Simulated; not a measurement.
The system is Sr2CuO3.

```
Sr Cu O
1.0
    -1.74250    1.95600    6.34400
     1.74250   -1.95600    6.34400
     1.74250    1.95600   -6.34400
Sr Cu O
2 1 3
Direct
  0.85240 0.35240 0.50000
  0.14760 0.64760 0.50000
  0.50000 0.00000 0.50000
  0.00000 0.00000 0.00000
  0.65400 0.15400 0.50000
  0.34600 0.84600 0.50000
```

```yaml
Program: an electronic-structure code
Task: relaxation of cell and atoms
Functional: PBE
Potentials_or_basis: built-in PAW
Cutoff: "420 eV (not typed: the program's choice for these potentials)"
k_mesh: 10 × 10 × 10
Occupations: fermi-dirac, width 0.05 eV
Spin: no spin polarisation
```

At the start: volume 14.41 Å³/atom.

Question: Where does the relaxation end?

Answer: It ends after 8 steps and the volume is 14.87 Å³/atom (+3.1 %); space group Immm (No. 71, to 0.05 Å).

Step by step:
| step | energy change (eV) | largest force (eV/Å) | volume (Å³) |
| --- | --- | --- | --- |
| 1 | 0.0000 | 0.1673 | 86.49 |
| 2 | -0.0229 | 0.0323 | 89.21 |
| 3 | -0.0237 | 0.0195 | 89.12 |
| 4 | -0.0244 | 0.0302 | 89.00 |
| 5 | -0.0243 | 0.0069 | 89.06 |
| 6 | -0.0329 | 0.0071 | 89.06 |
| 7 | -0.0326 | 0.0004 | 89.19 |
| 8 | -0.0330 | 0.0004 | 89.19 |

Final structure:
```xyz
6
Lattice="-1.7726 1.9869 6.3313 1.7726 -1.9869 6.3313 1.7726 1.9869 -6.3313" Properties=species:S:1:pos:R:3 pbc="T T T"
Sr    0.0000    1.9869    4.4735
Sr    1.7726    0.0000    1.8579
Cu    0.0000    1.9869    0.0000
O     0.0000    0.0000    0.0000
O     0.0000    1.9869    1.9588
O     1.7726    0.0000    4.3725
```

Caveat: the plane-wave basis is chosen anew once the cell has moved, so the energies of steps on either side of that aren't comparable; the pressure holds a Pulay correction of +0.4 GPa for the finite cutoff; the run has no spin polarisation.

The PBE cell relaxation behind this (6 atoms in its input) took 84 s on 2 threads of Intel Xeon Platinum 8488C (Sapphire Rapids), with a peak memory of 0.7 GiB. Command: `dft run input.yaml --threads 2 --pin off --max-ram 5632MiB --backend cpu --events-out ev --progress --plain --runs-dir out`. The host was shared, so the time is rough. The program was a development build.
